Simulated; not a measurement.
BaMn2P2:

```
Ba Mn P
1.0
    -2.01850    2.01850    6.53050
     2.01850   -2.01850    6.53050
     2.01850    2.01850   -6.53050
Ba Mn P
1 2 2
Direct
  0.00000 0.00000 0.00000
  0.25000 0.75000 0.50000
  0.75000 0.25000 0.50000
  0.64300 0.64300 0.00000
  0.35700 0.35700 0.00000
```

- Program: an electronic-structure code
- Task: relaxation of cell and atoms
- Functional: PBE
- Dispersion: D3(BJ)
- Potentials or basis: built-in PAW
- Cutoff: 420 eV (not typed: the program's choice for these potentials)
- k mesh: 9 × 9 × 9
- Occupations: fermi-dirac, width 0.05 eV
- Spin: collinear spin, ferromagnetic start
- Starting moments: [0.0, 4.0, 4.0, 0.0, 0.0] μB

At the start: volume 21.29 Å³/atom.

**Question.** How do energy, volume and symmetry change on relaxing?

**Answer.** It ends after 7 steps and the volume is 17.88 Å³/atom (-16.0 %); space group I4/mmm (No. 139, to 0.05 Å); moment 2.87 μB per cell.

Step by step:
```
step  energy change (eV)  largest force (eV/Å)  volume (Å³)
   1              0.0000                1.4606       106.43
   2             -0.8578                1.3048        94.52
   3             -1.1033                0.3093        89.83
   4             -1.1135                0.0184        89.37
   5             -1.1136                0.0002        89.39
   6             -1.1136                0.0008        89.38
   7             -1.1115                0.0010        89.38
```

Final structure:
```
Ba Mn P
1.0
    -1.87830    1.87830    6.33382
     1.87830   -1.87830    6.33382
     1.87830    1.87830   -6.33382
Ba Mn P
1 2 2
Direct
  0.00000 0.00000 0.00000
  0.25000 0.75000 0.50000
  0.75000 0.25000 0.50000
  0.65064 0.65064 0.00000
  0.34936 0.34936 0.00000
```

Caveat: the volume moved by over 15 %; the plane-wave basis is chosen anew once the cell has moved, so the energies of steps on either side of that aren't comparable; the volume moved by -16 % from the deposited cell, more than functionals usually miss; only a ferromagnetic start was run, and an antiferromagnetic order may lie lower in energy.

Cost: the PBE+D3(BJ) cell relaxation behind this (5 atoms in its input) took 5.8 min (wall time) on 2 threads of Intel Xeon at 2.5 GHz (Skylake/Cascade Lake), with a peak memory of 0.72 GiB. Launch command: `dft run input.yaml --threads 2 --pin off --max-ram 5632MiB --backend cpu --events-out ev --progress --plain --runs-dir out`. The host was shared, and the program was a development build.
